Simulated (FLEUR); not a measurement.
**EuO under changes of volume**

One of the cells (17.013 Å³/atom); the others are scaled copies at fixed shape and fractional positions:

```xyz
2
Lattice="0.0000 2.5720 2.5720 2.5720 0.0000 2.5720 2.5720 2.5720 0.0000" Properties=species:S:1:pos:R:3 pbc="T T T"
Eu    0.0000    0.0000    0.0000
O     2.5720    2.5720    2.5720
```

```yaml
Program: FLEUR MaX-R8.1 (later development tree)
Functional: LDA
Potentials_or_basis: all-electron
Basis: FLAPW
Kmax: 4.19 1/bohr
k_mesh: 9 × 9 × 9
Occupations: fermi-dirac, width 0.05 eV
Spin: collinear spin, ferromagnetic start
Starting_moments: "[7.0, 0.0] μB"
```

```tsv
volume (Å³/atom)	energy over the lowest point (meV/atom)	moment (μB per cell)
15.992	0.00	6.88
16.333	19.59	6.90
17.013	68.46	6.93
17.694	127.53	6.96
18.034	?	?
```

What does the run at 18.034 Å³/atom give?

Energy over the lowest point 160.43 meV/atom; moment 6.97 μB per cell.

Worked out: A Birch-Murnaghan fit of order 2 (a polynomial in V^(-2/3)) to the other rows has no minimum within the range. It gives 160.27 meV/atom at 18.034 Å³/atom, against the run's 160.43. A straight line through the other rows of the moment, of slope 0.0463 μB per Å³/atom, extrapolates to 6.98 μB, against the run's 6.97.

Energies are extrapolated to zero smearing.

Caveats: a cell with one magnetic atom can't hold antiferromagnetic order, which such compounds often take; without U or exact exchange the f levels are misplaced, which can close gaps and shift moments and volumes.

Timing: 5 timed runs behind this (LDA equation of state; inputs of 2 atoms) needed 52 to 68 s of wall time each (median 58 s), on one thread of Arm Neoverse V2. Launch command: `inpgen -f crystal.txt -profile fastHighL; fleur_MPI`. The hosts were shared with other jobs, which can slow a run.
